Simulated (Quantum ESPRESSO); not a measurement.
Runs of Quantum ESPRESSO 7.5 on SnS2 (Berndtite-2T). The structure is trigonal, space group P-3m1 (No. 164). Conventional cell: a = 3.639 Å, b = 3.639 Å, c = 5.868 Å, α = 90.00°, β = 90.00°, γ = 120.00°. Around Sn (site symmetry -3m) lie 6 S at 2.56 Å. Around S (site symmetry 3m) lie 3 Sn at 2.56 Å. 

| level | potentials or basis | k mesh | form of the LDA correlation | mesh quality | pressure (GPa) | largest force (eV/Å) |
| --- | --- | --- | --- | --- | --- | --- |
| LDA | GBRV 1.5 LDA | 6 × 6 × 4, shifted | PZ81 | not flagged | -0.7 | 0.01 |
| BLYP | GBRV 1.5 PBE | 4 × 4 × 2, shifted | - | coarse | 9.1 | (a) |
| LDA | GBRV 1.5 LDA | 4 × 4 × 2, shifted | PZ81 | coarse | -0.3 | 0.04 |
| PBE | GBRV 1.5 PBE | 4 × 4 × 2, shifted | - | coarse | 4.6 | 0.20 |
| AM05 | GBRV 1.5 PBE | 4 × 4 × 2, shifted | - | coarse | 1.9 | 0.02 |
| LDA | GBRV 1.5 LDA | 8 × 8 × 6, shifted | PZ81 | not flagged | -0.7 | 0.01 |
| WC | GBRV 1.5 PBE | 4 × 4 × 2, shifted | - | coarse | 1.8 | 0.10 |
| PBEsol | GBRV 1.5 PBEsol | 4 × 4 × 2, shifted | - | coarse | (b) | 0.05 |

Alike in all rows: task dielectric tensor; no spin polarisation; cell as given; cutoff (eV) 925; smearing fermi-dirac 0.05 eV.

**Question.** Estimate the missing entries.

**Answer.** (a) 0.49; (b) 1.5.

Caveats: some runs use coarse meshes; this functional lacks dispersion, which binds the layers, so the pressure and a relaxed spacing across them are unreliable (some runs); the potentials were made for another functional, which shifts forces and pressure (some runs); the cell is more than 3 GPa from zero pressure, which shifts response properties (some runs).

Run times: 8 timed runs behind this (inputs of 3 atoms) took 5.7 to 34 min of wall time each (median 10 min), on one thread of Intel Xeon at 2.5 GHz (Skylake/Cascade Lake). The hosts were shared with other jobs, which can slow a run.
